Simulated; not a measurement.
The cell is COD entry 4331427, as deposited and not checked against the literature; nothing was relaxed.

An input for LuB2Ru3 and the output that it gave: DFT, PBE, all-electron LAPW, scalar-relativistic.

```yaml
crystal:
  lattice:
    - [5.4389990598, 0.0, 0.0]
    - [-2.7194995299, 4.710311357, 0.0]
    - [0.0, 0.0, 3.016]
  atoms:
    - { symbol: Lu, position: [0.0, 0.0, 0.0] }
    - { symbol: B, position: [0.3333333333, 0.6666666667, 0.0] }
    - { symbol: B, position: [0.6666666667, 0.3333333333, 0.0] }
    - { symbol: Ru, position: [0.5, 0.0, 0.5] }
    - { symbol: Ru, position: [0.5, 0.5, 0.5] }
    - { symbol: Ru, position: [0.0, 0.5, 0.5] }
kpoints:
  mp_grid: { grid: [7, 7, 10] }
  band_path:
    path:
      - [0.0, 0.0, 0.0]
      - [0.5, 0.0, 0.0]
      - [0.3333333333, 0.3333333333, 0.0]
      - [0.0, 0.0, 0.0]
      - [0.0, 0.0, 0.5]
      - [0.5, 0.0, 0.5]
      - [0.3333333333, 0.3333333333, 0.5]
      - [0.0, 0.0, 0.5]
      - [0.5, 0.0, 0.5]
    npoints: 8
scf:
  occupations: { method: fermi_dirac, width: 0.03 }
hamiltonian:
  xc: pbe
  pseudopotentials: { kind: all_electron, lapw: { basis_error: 0.001 } }
output:
  forces: true
  stress: true
  eigenvalues: true
  populations: true
  dos: { projected: true, de: 0.2, e_range: [-14, 8] }
```

What the program printed:

```
Lu: projections on atomic orbitals take those of the free atom 1s2 2s2 2p6 3s2 3p6 3d10 4s2 4p6 4d10 4f14 5s2 5p6 5d1 6s2, of charge +0.00 (hamiltonian.pseudopotentials.projection_atoms)
B: projections on atomic orbitals take those of the free atom 1s2 2s2 2p1, of charge +0.00 (hamiltonian.pseudopotentials.projection_atoms)
Ru: projections on atomic orbitals take those of the free atom 1s2 2s2 2p6 3s2 3p6 3d10 4s2 4p6 4d7 5s1, of charge +0.00 (hamiltonian.pseudopotentials.projection_atoms)
LAPW: plane waves up to 8.790 Å⁻¹, error target 1.0e-3 eV per atom; small_component_spin mean_spin; B in spheres of 0.880 Å, 5 of its electrons in bands, Dirac shells []; Ru in spheres of 1.297 Å, 32 of its electrons in bands, Dirac shells []; Lu in spheres of 1.397 Å, 41 of its electrons in bands, Dirac shells []
Engine: dft
Pseudopotentials: kind: all_electron
Pseudopotential: Lu, LAPW, valence charge 41, Koelling and Harmon's equation, gaussian nucleus
Pseudopotential: B, LAPW, valence charge 5, Koelling and Harmon's equation, gaussian nucleus
Pseudopotential: Ru, LAPW, valence charge 32, Koelling and Harmon's equation, gaussian nucleus
Functional definition: PBE
  parameter kappa = 0.804
  parameter beta = 0.06672455060314922
  exchange = pbe_x(kappa = kappa, mu = beta*pi^2/3)
  correlation = pbe_c(beta = beta)
Crystal: 6 atoms, lattice volume = 77.268 Å³
Basis set: ecut = 294.35256324927116 eV, 915 PW (Γ), exchange–correlation at level 2
Bands: 89, of which v1, the nominal top of the filled ones, is band 74 counted from 1 (73 counted from 0)
Symmetry: 24 space group operations
Space group: P6/mmm (ITA 191), of the structure as read, at distance tolerance 4.3e-5 Å
k-points: 48 of 490
Non-local potential: Lu, projectors of the file, none
Non-local potential: B, projectors of the file, none
Non-local potential: Ru, projectors of the file, none
Initial density: superposition of atomic densities (chi_scale 0.1, normalization cell, long waves kept (reshape's long-wave potential 0.00 eV rms))
Initial wavefunctions: plane waves of lowest kinetic energy (no species holds an atomic orbital)
Functional: x = pbe(κ = 0.804, μ = 0.2195149727645171), c = pbe(β = 0.06672455060314922)
iter 1 solved again at ethr=5.47e-3 eV; its pass at ethr=1.00e-1 eV (dr2=8.04e0 eV) is discarded
SCF iter   1: F=—  HF=-767488.190140 eV  |F-HF|=—  |Δ(HF+E_count)|=         —  Δρ=9.10e-2  dr2=8.04e0  ethr=5.47e-3  ⟨swp⟩=2.0  Hψ=26111  notcnv=0
preconditioner: auto → Kerker (q_TF=auto, 3.037 Å⁻¹)  [metal: Δε(μ)=0.031 eV  Ē_g=11.353 eV  σ=0.030 eV  W_gap=0.24  n_scr=32 (ndim 8)  ℏωp=30.8 eV  f_vac=0.000  D(μ)=4.10/eV (n_scr^D=32)]
SCF iter   2: F=—  HF=-767485.799870 eV  |F-HF|=—  |Δ(HF+E_count)|=    2.39e0  Δρ=4.51e-2  dr2=4.47e0  ethr=5.47e-3  ⟨swp⟩=3.0  Hψ=12158  notcnv=0
SCF iter   3: F=—  HF=-767484.027688 eV  |F-HF|=—  |Δ(HF+E_count)|=    1.77e0  Δρ=2.40e-2  dr2=1.25e0  ethr=3.04e-3  ⟨swp⟩=2.0  Hψ=11682  notcnv=0
SCF iter   4: F=—  HF=-767483.785087 eV  |F-HF|=—  |Δ(HF+E_count)|=         —  Δρ=1.04e-2  dr2=3.31e-1  ethr=8.53e-4  ⟨swp⟩=2.9  Hψ=12867  notcnv=0
the basis was enlarged: its passes take 1.1 MiB over the memory plan, 2 of 2 planned eigensolver slots
iter 5 solved again at ethr=1.45e-5 eV; its pass at ethr=2.25e-4 eV (dr2=2.13e-2 eV) is discarded
SCF iter   5: F=—  HF=-767483.785340 eV  |F-HF|=—  |Δ(HF+E_count)|=   2.53e-4  Δρ=4.80e-3  dr2=2.14e-2  ethr=1.45e-5  ⟨swp⟩=2.0  Hψ=21686  notcnv=0
SCF iter   6: F=—  HF=-767483.717485 eV  |F-HF|=—  |Δ(HF+E_count)|=   6.79e-2  Δρ=3.74e-3  dr2=1.35e-2  ethr=1.45e-5  ⟨swp⟩=3.0  Hψ=12665  notcnv=0
SCF iter   7: F=—  HF=-767483.709191 eV  |F-HF|=—  |Δ(HF+E_count)|=   8.29e-3  Δρ=1.07e-3  dr2=1.78e-3  ethr=9.21e-6  ⟨swp⟩=2.0  Hψ=12252  notcnv=0
SCF iter   8: F=—  HF=-767483.708896 eV  |F-HF|=—  |Δ(HF+E_count)|=   2.95e-4  Δρ=4.96e-4  dr2=2.39e-4  ethr=1.21e-6  ⟨swp⟩=2.0  Hψ=12377  notcnv=0
SCF iter   9: F=—  HF=-767483.708881 eV  |F-HF|=—  |Δ(HF+E_count)|=   1.49e-5  Δρ=1.33e-4  dr2=1.96e-5  ethr=1.62e-7  ⟨swp⟩=2.0  Hψ=12379  notcnv=0
SCF iter  10: F=—  HF=-767483.708873 eV  |F-HF|=—  |Δ(HF+E_count)|=   7.52e-6  Δρ=4.12e-5  dr2=1.41e-6  ethr=1.33e-8  ⟨swp⟩=2.1  Hψ=12381  notcnv=0
SCF iter  11: F=—  HF=-767483.708874 eV  |F-HF|=—  |Δ(HF+E_count)|=   1.44e-7  Δρ=2.22e-5  dr2=5.58e-7  ethr=9.61e-10  ⟨swp⟩=2.0  Hψ=12377  notcnv=0
SCF iter  12: F=-767483.708873 eV  HF=-767483.708873 eV  |F-HF|=3.29e-8  |Δ(HF+E_count)|=   1.93e-7  Δρ=4.19e-6  dr2=1.81e-8  ethr=3.80e-10  ⟨swp⟩=2.0  Hψ=12377  notcnv=0
SCF 1 converged in 12 iterations: F = -767483.708873 eV  dr2 = 1.81e-8
NSCF: frozen V_eff on 65 k-points
SCF converged after 12 iterations
Free energy (F): -767483.708873 eV
Harris-Foulkes:  -767483.708873 eV  (|F-HF|=3.29e-8)
Internal energy: -767483.696207 eV  (E = F + TS)
E sigma→0 (E₀):  -767483.702540 eV
Entropy (-TS):   -0.012666 eV (-2.111 meV/atom)
Fermi energy:    20.824824 eV
--- Per-component energies (eV) ---
  E_band       = -19289.712696
  E_kinetic    = 825496.107385
  E_xc         = -19358.791576
  E_electrostatic = -1573621.012016  (all electrons and nuclei)
  E_smearing   = -0.012666  (= −TS)
  E_closure    = 0.000000  (closes the sum)
  E_atoms      = -767435.361437  (free atoms, spherical and without spin; not in F)
  Σ components = -767483.708873   (vs F -767483.708873, Δ=0.00e0)
  Basis errors (estimates in eV, not in F): energy 3.9e-4 per atom: plane waves 3.5e-4 (1.9e-4 summed), levels above the bands 7.9e-161, relativity 4.6e-8, radial functions 4.0e-5, core shells 1.2e-7; eigenvalues (radial functions only) 5.4e-6; not estimated: angular momenta, meshes, grids; target (lapw.basis_error) 1.0e-3; muffin-tin radii B 0.880 Å, Ru 1.297 Å, Lu 1.397 Å
--- Forces (eV/Å), atoms counted from 1 ---
  atom   1  Lu     0.00000000    -0.00000000     0.00000000
  atom   2  B      0.00000000    -0.00000000     0.00000000
  atom   3  B     -0.00000000     0.00000000    -0.00000000
  atom   4  Ru     0.00000000     0.00000000     0.00000000
  atom   5  Ru    -0.00000000     0.00000000     0.00000000
  atom   6  Ru    -0.00000000    -0.00000000     0.00000000
  max |Σ_I F_I| component: 1.09e-30 eV/Å
--- Stress (GPa, compression-positive) ---
        3.372060       0.000000      -0.000000
        0.000000       3.372060      -0.000000
       -0.000000      -0.000000       2.234371
  P = ⅓ Tr σ = 2.9928 GPa (29.928 kbar)
--- Band table (eV; the first three rows and the last of 48) ---
  k-point 0: bands = ["-422.2484", "-422.2484", "-422.2484", "-422.2002", "-422.2002", "-422.2002", "-422.1466", "-422.1466", "-422.1466", "-331.5007", "-331.4338", "-331.4338", "-248.3061", "-248.3061", "-248.3061", "-248.2816", "-248.2816", "-248.2816", "-248.2642", "-248.2642", "-248.2642", "-248.2220", "-248.2220", "-248.2220", "-248.2050", "-248.2050", "-248.2050", "-165.4843", "-165.4546", "-165.4546", "-165.4090", "-165.4090", "-152.4111", "-152.4111", "-51.5468", "-51.4680", "-51.4680", "-34.7111", "-22.1539", "-21.6514", "-21.6514", "-21.5163", "-21.4297", "-21.4297", "-21.2789", "-21.2789", "-21.1433", "-5.3747", "-5.3747", "-5.1124", "10.5139", "14.9792", "14.9792", "15.2317", "15.4721", "15.7746", "16.3875", "16.4515", "16.4515", "16.5495", "16.5718", "16.5718", "16.5923", "16.6483", "17.4045", "17.4045", "19.2408", "19.2408", "20.1315", "20.1315", "20.1410", "20.1410", "21.0037", "21.0037", "21.3075", "22.1872", "22.8729", "22.9377", "24.4169", "24.4169", "26.8154", "26.8154", "27.6966", "27.6966", "28.1107", "28.2217", "28.2217", "31.8514", "32.0313"]
  k-point 1: bands = ["-422.2484", "-422.2484", "-422.2484", "-422.2002", "-422.2002", "-422.2002", "-422.1466", "-422.1466", "-422.1466", "-331.5007", "-331.4338", "-331.4338", "-248.3061", "-248.3061", "-248.3061", "-248.2816", "-248.2816", "-248.2816", "-248.2642", "-248.2642", "-248.2642", "-248.2220", "-248.2220", "-248.2220", "-248.2050", "-248.2050", "-248.2050", "-165.4843", "-165.4546", "-165.4546", "-165.4090", "-165.4090", "-152.4111", "-152.4111", "-51.5455", "-51.4666", "-51.4666", "-34.7057", "-22.1514", "-21.6491", "-21.6491", "-21.5357", "-21.4477", "-21.4477", "-21.2773", "-21.2773", "-21.1419", "-5.3654", "-5.3654", "-5.2055", "10.6935", "14.3969", "15.1881", "15.1881", "15.5536", "16.4581", "16.4581", "16.4721", "16.5164", "16.5338", "16.5645", "16.5645", "16.5906", "16.7959", "17.5133", "17.5133", "18.4114", "18.4114", "20.1955", "20.1955", "20.6052", "20.6052", "21.1288", "21.1288", "21.1802", "22.3794", "22.8828", "22.9434", "24.3188", "24.3188", "26.1463", "26.1463", "27.9206", "28.1107", "28.1107", "28.7292", "28.7292", "30.6557", "33.4726"]
  k-point 2: bands = ["-422.2484", "-422.2484", "-422.2484", "-422.2002", "-422.2002", "-422.2002", "-422.1466", "-422.1466", "-422.1466", "-331.5007", "-331.4338", "-331.4338", "-248.3061", "-248.3061", "-248.3061", "-248.2816", "-248.2816", "-248.2816", "-248.2642", "-248.2642", "-248.2642", "-248.2220", "-248.2220", "-248.2220", "-248.2050", "-248.2050", "-248.2050", "-165.4843", "-165.4546", "-165.4546", "-165.4090", "-165.4090", "-152.4111", "-152.4111", "-51.5419", "-51.4632", "-51.4632", "-34.6913", "-22.1451", "-21.6431", "-21.6431", "-21.5863", "-21.4948", "-21.4948", "-21.2730", "-21.2730", "-21.1383", "-5.4428", "-5.3411", "-5.3411", "11.2044", "13.4796", "15.6207", "15.7531", "15.7531", "16.4726", "16.4726", "16.4906", "16.5610", "16.5610", "16.5858", "16.6053", "16.7784", "17.3991", "17.3991", "17.7695", "17.8304", "17.8304", "20.3162", "20.3162", "20.3434", "20.3434", "20.8679", "21.5852", "21.5852", "22.2355", "22.9585", "23.7471", "24.0014", "24.0014", "26.0060", "26.0060", "27.3423", "27.7992", "27.7992", "29.6395", "30.2538", "30.2538", "32.6040"]
  k-point 47: bands = ["-422.2484", "-422.2484", "-422.2484", "-422.2002", "-422.2002", "-422.2002", "-422.1466", "-422.1466", "-422.1466", "-331.5007", "-331.4338", "-331.4338", "-248.3061", "-248.3061", "-248.3061", "-248.2816", "-248.2816", "-248.2816", "-248.2642", "-248.2642", "-248.2642", "-248.2220", "-248.2220", "-248.2220", "-248.2050", "-248.2050", "-248.2050", "-165.4843", "-165.4546", "-165.4546", "-165.4090", "-165.4090", "-152.4111", "-152.4111", "-51.5006", "-51.4861", "-51.4541", "-34.6536", "-21.8939", "-21.7862", "-21.6771", "-21.6584", "-21.6167", "-21.5251", "-21.3708", "-21.2582", "-21.2177", "-6.0144", "-5.2718", "-5.2702", "12.9052", "13.3405", "15.0951", "15.8874", "16.0066", "16.4205", "16.5161", "16.5163", "16.5172", "16.5428", "16.5540", "16.5900", "17.0080", "17.4820", "17.6159", "17.6692", "17.8529", "18.3055", "19.6759", "20.1164", "20.1468", "20.4687", "20.7084", "21.7154", "22.0420", "22.1167", "22.1225", "23.5472", "24.9694", "26.1331", "26.1435", "26.2398", "27.1110", "28.3053", "28.7928", "29.0667", "31.2943", "31.6972", "32.2393"]
--- Löwdin populations: 6 sites ---
  site symbol       q [e]
     0     Lu     70.6330
     1      B      5.5889
     2      B      5.5889
     3     Ru     43.6632
     4     Ru     43.6632
     5     Ru     43.6632
  spilling = 0.000938 (of n_electrons = 213.000000)
```

Spin polarisation is left out, and whether a magnetic state lies lower isn't shown here.

Timing: the run behind this (6 atoms in its input) needed 95 s (wall time) on 2 threads (processor not recorded). The program was a development build.
